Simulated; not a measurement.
The system is SrIF.

```
I Sr F
1.0
     4.27611    0.00000    0.00000
     0.00000    4.27611    0.00000
     0.00000    0.00000    8.97880
I Sr F
2 2 2
Direct
  0.00000 0.50000 0.32664
  0.50000 0.00000 0.67336
  0.00000 0.50000 0.85218
  0.50000 0.00000 0.14782
  0.00000 0.00000 0.00000
  0.50000 0.50000 0.00000
```

The cell comes from a database or a generator and needn't be the stable form of this composition.

```yaml
Program: an electronic-structure code
Task: single point
Functional: PBE
Potentials_or_basis: built-in PAW
Cutoff: "420 eV (not typed: the program's choice for these potentials)"
k_mesh: 6 × 6 × 3
Occupations: fermi-dirac, width 0.05 eV
Spin: no spin polarisation
```

On this cell: pressure 0.9 GPa; largest force 0.065 eV/Å; band gap on the k mesh 4.38 eV, direct.

The same run follows on a disturbed copy (atoms moved at random, drawn with an rms of 0.05 Å):

```
I Sr F
1.0
     4.27611    0.00000    0.00000
     0.00000    4.27611    0.00000
     0.00000    0.00000    8.97880
I Sr F
2 2 2
Direct
  0.01351 0.50098 0.32910
  0.50307 0.99233 0.67655
  0.99999 0.50923 0.85532
  0.50545 0.99451 0.14896
  0.00888 0.00648 0.99916
  0.50131 0.50977 0.99491
```

Q: What does the disturbed cell give?

A: The energy moves by +4.5 meV/atom; pressure 1.0 GPa; largest force 0.320 eV/Å; band gap on the k mesh 4.35 eV, direct.

Forces on the atoms (eV/Å):
```
I   -0.061 -0.028 -0.030
I    0.000  0.119 -0.142
Sr   0.060 -0.135 -0.282
Sr   0.037  0.170 -0.014
F   -0.085 -0.003  0.175
F    0.049 -0.123  0.292
```

Stress tensor (GPa, compression positive):
```
 0.87  0.00 -0.15
 0.00  0.85  0.04
-0.15  0.04  1.35
```

Caveats: odd divisions of the mesh miss points on the zone boundary, where band edges often lie, so the gap on the mesh can be too wide; spin-orbit coupling is left out, which moves the levels of the heavy elements.

A k mesh can miss the band edges.

Of two timed runs behind this (PBE single point; inputs of 6 atoms), the shorter took 3.9 s of wall time and the longer 17 s, on 2 threads of Arm Neoverse V2. Launch command: `dft run input.yaml --threads 2 --pin off --max-ram 5120MiB --backend cpu --events-out ev --progress --plain --runs-dir out`. The hosts were shared with other jobs. The program was a development build.
